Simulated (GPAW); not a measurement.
# GaP (F-43m) in GPAW: settings compared, part 2 of 2

GPAW 26.7.0.

### 6 Single point, PBE

The input, run.py:

```python
from ase.dft.bandgap import bandgap
from ase.io import read, write
from ase.units import GPa
from gpaw import GPAW, PW

atoms = read('GaP.xyz')

calc = GPAW(mode=PW(600),
            xc='PBE',
            kpts={'size': (8, 8, 8), 'gamma': True},
            occupations={'name': 'methfessel-paxton', 'order': 0, 'width': 0.011},
            nbands=11,
            convergence={'density': 1e-05, 'energy': 1e-05},
            maxiter=150,
            txt='gpaw.txt')
atoms.calc = calc
energy = atoms.get_potential_energy()
forces = atoms.get_forces()
stress = atoms.get_stress()
calc.write('gs.gpw')
write('result.traj', atoms)
print(f'Energy: {energy:.6f} eV')
print('Forces (eV/A):')
print(forces.round(4))
print('Stress (GPa):', (stress / GPa).round(3))
print('Fermi level:', round(calc.get_fermi_level(), 4), 'eV')
print(f'Gap: {bandgap(calc)[0]:.4f} eV, direct: {bandgap(calc, direct=True)[0]:.4f} eV')
```

The input, GaP.xyz:

```xyz
2
Lattice="0.0000000000 2.7252500000 2.7252500000 2.7252500000 0.0000000000 2.7252500000 2.7252500000 2.7252500000 0.0000000000" Properties=species:S:1:pos:R:3 pbc="T T T"
Ga     0.0000000000      0.0000000000      0.0000000000
P      4.0878750000      4.0878750000      4.0878750000
```

Potentials or basis: GPAW PAW data sets (gpaw-data 1.2.1), pw.

Command:

```console
> OMP_NUM_THREADS=1 python run.py
```

gpaw.txt:

```text
__  _  _
 | _ |_)|_||  |
 |__||  | ||/\| - 26.7.0

Input parameters:
  mode=PW(ecut=600.0),
  convergence={'density': 1e-05, 'energy': 1e-05},
  kpts=MonkhorstPack(size=(8, 8, 8), gamma=True),
  maxiter=150,
  nbands=11,
  occupations=Occupations(name='methfessel-paxton', order=0, width=0.011),
  xc=XC(name='PBE')

Diagonalizing LCAO Hamiltonian
Converting LCAO to pw mode

                    P

       Ga

Atoms  # Å, Bohr magnetons
|   | symbol |        x |        y |        z |    initial magnetic moments |
|---|--------|----------|----------|----------|-----------------------------|
| 0 |     Ga | 0.000000 | 0.000000 | 0.000000 | ( 0.0000,  0.0000,  0.0000) |
| 1 |      P | 4.087875 | 4.087875 | 4.087875 | ( 0.0000,  0.0000,  0.0000) |

Unit cell  # Å
| periodic |        x |        y |        z |  lengths |    angles |
|----------|----------|----------|----------|----------|-----------|
|      yes | 0.000000 | 2.725250 | 2.725250 | 3.854086 | 60.000000 |
|      yes | 2.725250 | 0.000000 | 2.725250 | 3.854086 | 60.000000 |
|      yes | 2.725250 | 2.725250 | 0.000000 | 3.854086 | 60.000000 |

Number of symmetries: 24
Symmetry operations  # r_c * U_cc + t_c -> r_c
|    | kind |            matrix            |
|----|------|------------------------------|
|  0 |  E   |  1, 0, 0,  0, 1, 0,  0, 0, 1 |
|  1 |  σ   |  1, 0, 0,  0, 0, 1,  0, 1, 0 |
|  2 |  σ   |  1, 0,-1,  0, 1,-1,  0, 0,-1 |
|  3 |  C3  |  1, 0,-1,  0, 0,-1,  0, 1,-1 |
|  4 |  C3  |  1,-1, 0,  0,-1, 1,  0,-1, 0 |
|  5 |  σ   |  1,-1, 0,  0,-1, 0,  0,-1, 1 |
|  6 |  σ   |  0, 1, 0,  1, 0, 0,  0, 0, 1 |
|  7 |  C3  |  0, 1, 0,  0, 0, 1,  1, 0, 0 |
|  8 |  C2  |  0, 1,-1,  1, 0,-1,  0, 0,-1 |
|  9 |  S4  |  0, 1,-1,  0, 0,-1,  1, 0,-1 |
| 10 |  C3  |  0, 0, 1,  1, 0, 0,  0, 1, 0 |
| 11 |  σ   |  0, 0, 1,  0, 1, 0,  1, 0, 0 |
| 12 |  S4  |  0, 0,-1,  1, 0,-1,  0, 1,-1 |
| 13 |  C3  |  0, 0,-1,  0, 1,-1,  1, 0,-1 |
| 14 |  S4  |  0,-1, 1,  1,-1, 0,  0,-1, 0 |
| 15 |  C2  |  0,-1, 1,  0,-1, 0,  1,-1, 0 |
| 16 |  C3  |  0,-1, 0,  1,-1, 0,  0,-1, 1 |
| 17 |  S4  |  0,-1, 0,  0,-1, 1,  1,-1, 0 |
| 18 |  S4  | -1, 1, 0, -1, 0, 1, -1, 0, 0 |
| 19 |  C3  | -1, 1, 0, -1, 0, 0, -1, 0, 1 |
| 20 |  C3  | -1, 0, 1, -1, 1, 0, -1, 0, 0 |
| 21 |  S4  | -1, 0, 1, -1, 0, 0, -1, 1, 0 |
| 22 |  σ   | -1, 0, 0, -1, 1, 0, -1, 0, 1 |
| 23 |  C2  | -1, 0, 0, -1, 0, 1, -1, 1, 0 |

BZ-sampling:
  Number of BZ points: 512
  Number of IBZ points: 29

  Monkhorst-Pack size: [8, 8, 8]
  Monkhorst-Pack shift: [0.0625, 0.0625, 0.0625]

[... 79 lines left out ...]
    |------|--------|-------------|----------|
    |   3s |  2.000 |     -13.968 |    0.953 |
    |   3p |  3.000 |      -5.506 |    0.953 |
    |    s |        |      13.244 |    0.953 |
    |    p |        |      21.705 |    0.953 |
    |    d |        |       0.000 |    0.953 |

    Using partial waves for P as LCAO basis

Reference energy: -62187.585188  # eV

eigensolver:
  PPCG
  Converge bands: occupied
  niter=2

density mixing:
  MSR1-Mixer
  Pratt-step length: 0.05
  Maximum mixing coefficient: 0.75
  Old densities: 10
  SVD Regularization: 0.005
  Good broyden scale: 1.0
  Trust region scale: 1.0
  Backstep threshold: 4.0
  History deletion threshold: 6.0
  Fourier metric: weight=20.0, sigma=0.015

occupation numbers:
  Methfessel-Paxton:
    width: 0.0110  # eV
    order: 0

poisson solver:
  ecut: 4800.0  # eV

xc functional:
  name: PBE with 2 nearest neighbor stencil

convergence criteria:
- Maximum integral of absolute [dens]ity change: 1e-05 electrons / valence electron
- Maximum [total energy] change in last 3 cyles: 1e-05 eV / valence electron
- Maximum integral of absolute [eigenst]ate change: 4e-08 eV^2 / valence electron
maximum number of iterations: 150

SCF iterations
|iter     | |      energy | eigst |  dens |
|---------|-|-------------|-------|-------|
|iter:   1| |   -9.218766 | -0.28 |       |
|iter:   2| |   -9.184672 | -2.34 | -0.84 |
|iter:   3| |   -9.036027 | -1.89 | -0.87 |
|iter:   4| |   -9.037229 | -3.46 | -1.52 |
|iter:   5| |   -9.037524 | -4.34 | -2.05 |
|iter:   6| |   -9.037562 | -5.62 | -2.79 |
|iter:   7| |   -9.037562c| -7.21 | -3.80 |
|iter:   8| |   -9.037562c| -7.58c| -4.36 |
|iter:   9| |   -9.037562c| -8.64c| -5.35c|

Converged in 9 steps
Energy contributions relative to reference atoms: (reference = -62187.585188)

Energy contributions:
  Kinetic:          24.590039
  Coulomb:         -21.584473
  Zero:              0.014661
  External:          0.000000
  Xc:              -12.057789
  Entropy:           0.000000
  Spinorbit:         0.000000
  ----------------------------
  Free energy:      -9.037562
  Extrapolated:     -9.037562

dipole moment: (-10.829216, -10.829216, -10.829216)  # |e|*Ang

Fermi level: 5.492
Eigenvalues  # (at kpt = [0.000, 0.000, 0.000])
| band index |      eig [eV] | occ [0-2] |
|------------|---------------|-----------|
|          0 |        -7.509 |     2.000 |
|          1 |         4.954 |     2.000 |
|          2 |         4.954 |     2.000 |
|          3 |         4.954 |     2.000 |
|          4 |         6.848 |     0.000 |
|          5 |         8.885 |     0.000 |
|          6 |         8.885 |     0.000 |
|          7 |         8.885 |     0.000 |
|          8 |        13.831 |     0.000 |
|          9 |        14.653 |     0.000 |
|         10 |        14.653 |     0.000 |

Gap: 1.668 eV
Transition (v -> c):
  (s=0, k=0, n=3, [0.00, 0.00, 0.00]) -> (s=0, k=24, n=4, [0.50, 0.50, 0.00])
Direct/indirect transitions are different
Direct gap: 1.895 eV
Transition at: (s=0, k=0, n=3, [0.00, 0.00, 0.00])

Forces  # eV/Ang
|        x |        y |        z |
|----------|----------|----------|
| -0.00000 | -0.00000 | -0.00000 |  # Ga   0
| -0.00000 | -0.00000 |  0.00000 |  # P    1

Stress tensor  # eV/Ang^3
|         x |         y |         z |
|-----------|-----------|-----------|
| -0.028378 |  0.000000 | -0.000000 |
|  0.000000 | -0.028378 |  0.000000 |
| -0.000000 |  0.000000 | -0.028378 |

# Writing to gs.gpw (mode='')
```

What came out:

- Free energy: -9.0376 eV
- Pressure: 4.5 GPa
- Band gap on the k mesh: 1.67 eV, indirect (least direct gap 1.89 eV)

### 7 The runs side by side

| task | level | potentials or basis | cell | smearing | eigensolver | optimizer | fmax | max steps | convergence | gap on the mesh (eV) | pressure (GPa) |
| --- | --- | --- | --- | --- | --- | --- | --- | --- | --- | --- | --- |
| relaxation of cell and atoms | BLYP+D4 | PAW data sets generated in the run's folder for this functional, pw | relaxed | fermi-dirac 0.05 eV | davidson | LBFGS | 0.02 eV/Å | 40 | density=1e-05 forces=0.0001 | 1.66 | 0.0 |
| single point | PBE | GPAW PAW data sets (gpaw-data 1.2.1), pw | as given | gaussian 0.029 eV | - | - | - | - | - | 1.67 | 4.5 |
| single point | PBE | GPAW PAW data sets (gpaw-data 1.2.1), pw | as given | gaussian 0.03 eV | - | - | - | - | - | 1.67 | 4.5 |
| single point | PBEsol | PAW data sets generated in the run's folder for this functional, pw | as given | gaussian 0.05 eV | - | - | - | - | - | 1.53 | 1.5 |
| single point | PBE | GPAW PAW data sets (gpaw-data 1.2.1), pw | as given | gaussian 0.011 eV | - | - | - | - | - | 1.67 | 4.5 |

Alike in all rows: no spin polarisation; k mesh 8 × 8 × 8; cutoff (eV) 600.

Caveats: the real-space grid changes only in steps as the cell moves (some runs).

Total energies depend on the potentials used, so only differences within one code and one set of settings carry meaning.

### 8 Against experiment

Step 3. Measured gap of GaP: 2.34 eV (indirect; 10 K; quoted in “Stacking defects in GaP nanowires: Electronic structure and optical properties”, 2018, arxiv:1810.01194). This calculation gives 1.67 eV (-0.67 eV). Spin-orbit coupling on Ga is left out. The value is that of PBE on a finite k mesh, which can miss the band edges, without temperature or zero-point motion. Semilocal functionals fall short of measured gaps as a rule.

Step 4. Against the measured gap of GaP, 2.34 eV (indirect; 10 K; quoted in “Stacking defects in GaP nanowires: Electronic structure and optical properties”, 2018, arxiv:1810.01194), the calculated 1.67 eV is off by -0.67 eV. Spin-orbit coupling on Ga is left out. The value is that of PBE on a finite k mesh, which can miss the band edges, without temperature or zero-point motion. Semilocal functionals fall short of measured gaps as a rule.

Step 5. Measured gap of GaP: 2.34 eV (indirect; 10 K; quoted in “Stacking defects in GaP nanowires: Electronic structure and optical properties”, 2018, arxiv:1810.01194). This calculation gives 1.53 eV (-0.81 eV). Spin-orbit coupling on Ga is left out. The value is that of PBEsol on a finite k mesh, which can miss the band edges, without temperature or zero-point motion. Semilocal functionals fall short of measured gaps as a rule.

Step 6. Measured gap of GaP: 2.34 eV (indirect; 10 K; quoted in “Stacking defects in GaP nanowires: Electronic structure and optical properties”, 2018, arxiv:1810.01194). This calculation gives 1.67 eV (-0.67 eV). Spin-orbit coupling on Ga is left out. The value is that of PBE on a finite k mesh, which can miss the band edges, without temperature or zero-point motion. Semilocal functionals fall short of measured gaps as a rule.
